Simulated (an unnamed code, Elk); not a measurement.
**Core levels of Ti₂O**

```
Ti O
1.0
     2.91940    0.00000    0.00000
    -1.45970    2.52827    0.00000
     0.00000    0.00000    4.71300
Ti O
2 1
Direct
  0.66667 0.33333 0.27874
  0.33333 0.66667 0.72126
  0.00000 0.00000 0.00000
```

Atoms are numbered in the order listed.

The cell comes from COD entry 1532773, which wasn't checked; take it as a given geometry.

Level of theory: DFT, PBE, all-electron APW+lo, Dirac cores, scalar-relativistic bands (Elk 11.2.3 with local patches).

Settings: a Γ-centred 11×11×6 k mesh, Fermi–Dirac smearing of 0.0816 eV, R·Kmax = 8 on the mean sphere radius, lmax = 10, no spin polarisation; the unnamed code's LAPW agrees with Elk's plain run of this crystal in finding no gap (where the two part, Elk's levels and gaps are left out).

Levels are Kohn–Sham eigenvalues in eV below the Fermi level. Cores are solved by the Dirac equation on point nuclei, without Breit or QED terms; the bands are scalar-relativistic. These are initial-state values: measured binding energies are usually larger (except deep s levels of the heaviest atoms), while splittings and shifts carry over better.

O3 (sphere radius 1.58 bohr, 7.15 e inside): 1s 508.38

**Question.** List the core levels of Ti1.

**Answer.** 1s 4862.3, 2s 531.24, 2p1/2 442.40, 2p3/2 436.63.

**Question.** What are the spin–orbit splittings of the core shells of Ti1?

**Answer.** 2p 5.8 eV.

Wall times with 3 atoms in the input: unnamed code, 51 s, on one thread (processor not recorded). The unnamed code was a development build.
